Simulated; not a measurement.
Write the native input for the program that does the following.

```
Task                                : band structure
Functional                          : PBEsol
Potentials or basis                 : built-in PAW
Cutoff                              : 420 eV (not typed: the program's choice for these potentials)
k mesh                              : 7 × 7 × 7
Occupations                         : fermi-dirac, width 0.05 eV
Spin                                : non-collinear spin, ferromagnetic start, spin-orbit coupling
Starting moments                    : [[0.0, 0.0, 0.0], [1.155, 1.155, 1.155], [1.155, 1.155, 1.155], [1.155, 1.155, 1.155]] μB
Path                                : [["G", "X", "M", "G", "R", "X"], ["M", "R"]]
Points for each segment of the path : 14
```

Crystal: TaCo3.

```
Ta Co
1.0
     3.67000    0.00000    0.00000
     0.00000    3.67000    0.00000
     0.00000    0.00000    3.67000
Ta Co
1 3
Direct
  0.00000 0.00000 0.00000
  0.50000 0.50000 0.00000
  0.50000 0.00000 0.50000
  0.00000 0.50000 0.50000
```

These files were run (other wordings do the same):

input.yaml

```yaml
crystal:
  lattice:
    - [3.67, 0.0, 0.0]
    - [0.0, 3.67, 0.0]
    - [0.0, 0.0, 3.67]
  atoms:
    - { symbol: Ta, position: [0.0, 0.0, 0.0] }
    - { symbol: Co, position: [0.5, 0.5, 0.0], spin: 2.001, spin_axis: [1.155, 1.155, 1.155] }
    - { symbol: Co, position: [0.5, 0.0, 0.5], spin: 2.001, spin_axis: [1.155, 1.155, 1.155] }
    - { symbol: Co, position: [0.0, 0.5, 0.5], spin: 2.001, spin_axis: [1.155, 1.155, 1.155] }
hamiltonian:
  xc: pbesol
  pseudopotentials: { kind: paw_fr }
magnetization:
  noncollinear: true
  spin_orbit: true
kpoints:
  mp_grid: { grid: [7, 7, 7] }
  band_path:
    path:
      - [[0.0, 0.0, 0.0], [0.0, 0.5, 0.0], [0.5, 0.5, 0.0], [0.0, 0.0, 0.0], [0.5, 0.5, 0.5], [0.0, 0.5, 0.0]]
      - [[0.5, 0.5, 0.0], [0.5, 0.5, 0.5]]
    npoints: 14
scf:
  occupations: { method: fermi_dirac, width: 0.05 }
  n_extra_bands: 10
output:
  forces: true
  stress: true
  eigenvalues: true
  fatbands: false
  write_density: true
  write_potential: true
  elf: true
  volumetric_format: npy
```

Potentials or basis: built-in PAW.

Launch:

```bash
$ dft run input.yaml --threads 2 --pin off --max-ram 5632MiB --backend cpu --events-out ev --progress --plain --runs-dir out
```

It gave:

```json
{
  "Pressure": "-14.3 GPa",
  "Band gap on the k mesh": "none (metal or under the smearing width)",
  "Net moment": "1.43 μB per cell",
  "Absolute moment": "2.10 μB per cell"
}
```

Caveat: the PAW data sets come from PBE, with cores solved anew for the run's functional, which leaves a small shift of forces and pressure; the thresholds are loose for stress.

Run time: 75 s on 2 threads of AMD EPYC 7R13 Processor (Zen 3), on a shared host, peak memory 0.8 GiB.
